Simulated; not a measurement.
# Fe2Si under changes of volume

One of the cells (10.576 Å³/atom); the others are scaled copies at fixed shape and fractional positions:

```
CELL_PARAMETERS angstrom
3.89994 0.00000 0.00000
-1.94997 3.37745 0.00000
0.00000 0.00000 4.81744
ATOMIC_POSITIONS crystal
Fe 0.00000 0.00000 0.00000
Fe 0.00000 0.00000 0.50000
Fe 0.66667 0.33333 0.32093
Fe 0.33333 0.66667 0.67907
Si 0.33333 0.66667 0.18118
Si 0.66667 0.33333 0.81882
```

The cell comes from a database or a generator and needn't be the stable form of this composition.

* Program: an electronic-structure code
* Functional: PBE
* Potentials or basis: built-in PAW
* Cutoff: 420 eV (not typed: the program's choice for these potentials)
* k mesh: 8 × 8 × 6
* Occupations: fermi-dirac, width 0.05 eV
* Spin: collinear spin, ferromagnetic start
* Starting moments: [3.0, 3.0, 3.0, 3.0, 0.0, 0.0] μB

| volume (Å³/atom) | energy over the lowest point (meV/atom) | pressure (GPa) | moment (μB per cell) | largest force (eV/Å) |
| --- | --- | --- | --- | --- |
| 9.941 | 53.24 | 22.5 | 3.98 | 0.175 |
| 10.153 | ? | ? | ? | ? |
| 10.364 | 11.37 | 9.7 | 4.02 | 0.093 |
| 10.576 | 2.28 | 4.3 | 4.04 | 0.055 |
| 10.787 | 0.00 | -0.6 | 4.06 | 0.033 |
| 10.999 | 3.84 | -4.9 | 4.09 | 0.018 |
| 11.210 | 13.13 | -8.8 | 4.13 | 0.051 |

Q: What does the run at 10.153 Å³/atom give?

A: Energy over the lowest point 28.06 meV/atom; pressure 15.8 GPa; moment 4.00 μB per cell; largest force 0.133 eV/Å.

Worked out: A Birch-Murnaghan fit of order 3 (a polynomial in V^(-2/3)) to the other rows has its minimum at 10.76 Å³/atom with B0 = V·E''(V) = 239 GPa and B' = 4.5 at fixed shape and positions, which overstates the stiffness. It gives 28.02 meV/atom at 10.153 Å³/atom, against the run's 28.06, and -dE/dV = 15.7 GPa, against 15.8. A parabola through the other rows of the moment, of slope 0.0804 μB per Å³/atom there, gives 4.00 μB, against the run's 4.00.

Energies are extrapolated to zero smearing.

Cost: 7 timed runs behind this (PBE single point; inputs of 6 atoms) needed 17 to 24 s of wall time each (median 20 s), on 2 threads of Arm Neoverse V1. Launch command: `dft run input.yaml --threads 2 --pin off --max-ram 5120MiB --backend cpu --events-out ev --progress --plain --runs-dir out`. The hosts were shared, and the program was a development build.
